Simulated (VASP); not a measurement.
Crystal: HfSi2.

```xyz
6
Lattice="1.8360 -7.2850 0.0000 1.8360 7.2850 0.0000 0.0000 0.0000 3.6410" Properties=species:S:1:pos:R:3 pbc="T T T"
Hf    1.8360    5.7406    0.9103
Hf    1.8360   -5.7406    2.7308
Si    1.8360   -3.6425    0.9103
Si    1.8360    3.6425    2.7308
Si    1.8360    0.8596    0.9103
Si    1.8360   -0.8596    2.7308
```

```yaml
Program: VASP 6.6.1
Task: single point
Functional: PBE
Potentials_or_basis: VASP PAW PBE potentials, release 64 (Hf_pv, Si)
Cutoff: 520 eV
k_mesh: 8 × 8 × 7
Occupations: fermi-dirac, width 0.05 eV
Spin: no spin polarisation
```

On this cell: pressure 1.2 GPa; largest force 0.672 eV/Å; band gap on the k mesh none (metal or under the smearing width).

The same run follows on a disturbed copy (atoms moved at random, drawn with an rms of 0.05 Å):

```xyz
6
Lattice="1.8360 -7.2850 0.0000 1.8360 7.2850 0.0000 0.0000 0.0000 3.6410" Properties=species:S:1:pos:R:3 pbc="T T T"
Hf    1.9281    5.7374    0.8509
Hf    1.8254   -5.7531    2.7230
Si    1.8491   -3.6010    0.9269
Si    1.8165    3.6400    2.7437
Si    1.8462    0.9006    0.9001
Si    1.8330   -0.8061    2.7262
```

Problem. What does the disturbed cell give?

Solution. The energy (extrapolated to zero smearing) moves by +14.8 meV/atom; pressure 1.6 GPa; largest force 1.476 eV/Å; band gap on the k mesh none (metal or under the smearing width).

Forces in eV/Å, atoms in the order of the input:
```
Hf  -1.226  0.356  0.740
Hf   0.295  0.203  0.046
Si   0.074 -0.338 -0.139
Si   0.203 -0.039 -0.164
Si  -0.141 -0.727  0.018
Si   0.795  0.545 -0.501
```

Stress tensor (GPa, compression positive):
```
 3.03  0.33 -0.28
 0.33 -0.12  0.26
-0.28  0.26  2.00
```

Of two timed runs behind this (PBE single point; inputs of 6 atoms), the shorter needed 3.1 min of wall time and the longer 7.8 min, on one MPI rank of Intel Xeon Platinum 8559C (Emerald Rapids). Launch command: `mpirun -np 1 vasp_std > vasp.out`. The hosts were shared with other jobs.
